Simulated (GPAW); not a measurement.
Crystal: Hf.

```
CELL_PARAMETERS angstrom
3.19670 0.00000 0.00000
-1.59835 2.76842 0.00000
0.00000 0.00000 5.05780
ATOMIC_POSITIONS crystal
Hf 0.66667 0.33333 0.75000
Hf 0.33333 0.66667 0.25000
```

```yaml
Program: GPAW 26.7.0
Task: relaxation of cell and atoms
Functional: PBEsol
Dispersion: D3
Potentials_or_basis: PAW data sets generated in the run's folder for this functional
Cutoff: 600 eV
Basis: pw
k_mesh: 8 × 8 × 5
Occupations: fermi-dirac, width 0.05 eV
Spin: no spin polarisation
```

At the start: pressure -6.2 GPa; volume 22.38 Å³/atom.

Question: How do energy, volume and symmetry change on relaxing?

Answer: Over 5 steps the energy falls by 24.6 meV/atom and the volume is 21.14 Å³/atom (-5.5 %); space group P6_3/mmc (No. 194, to 0.05 Å).

Step by step:
| step | energy change (eV) | largest force (eV/Å) | pressure (GPa) | volume (Å³) |
| --- | --- | --- | --- | --- |
| 1 | 0.0000 | 0.0000 | -6.20 | 44.76 |
| 2 | -0.0267 | 0.0000 | -4.33 | 43.94 |
| 3 | -0.0491 | 0.0000 | 0.20 | 42.20 |
| 4 | -0.0492 | 0.0000 | -0.01 | 42.27 |
| 5 | -0.0492 | 0.0000 | -0.04 | 42.28 |

Final structure:
```cif
data_structure
_symmetry_space_group_name_H-M 'P 1'
_symmetry_Int_Tables_number 1
_cell_length_a 3.1362
_cell_length_b 3.1362
_cell_length_c 4.9635
_cell_angle_alpha 90.000
_cell_angle_beta 90.000
_cell_angle_gamma 120.000
_cell_volume 42.28
loop_
_atom_site_label
_atom_site_type_symbol
_atom_site_fract_x
_atom_site_fract_y
_atom_site_fract_z
_atom_site_occupancy
Hf1 Hf 0.66667 0.33333 0.75000 1
Hf2 Hf 0.33333 0.66667 0.25000 1
```

Caveat: the real-space grid changes only in steps as the cell moves; pairwise dispersion overbinds metals, which lowers pressure and volume.

Time and hardware: the PBEsol+D3 cell relaxation behind this (2 atoms in its input) took 1.8 min (wall time) on one thread of Arm Neoverse V1. The host was shared with other jobs.
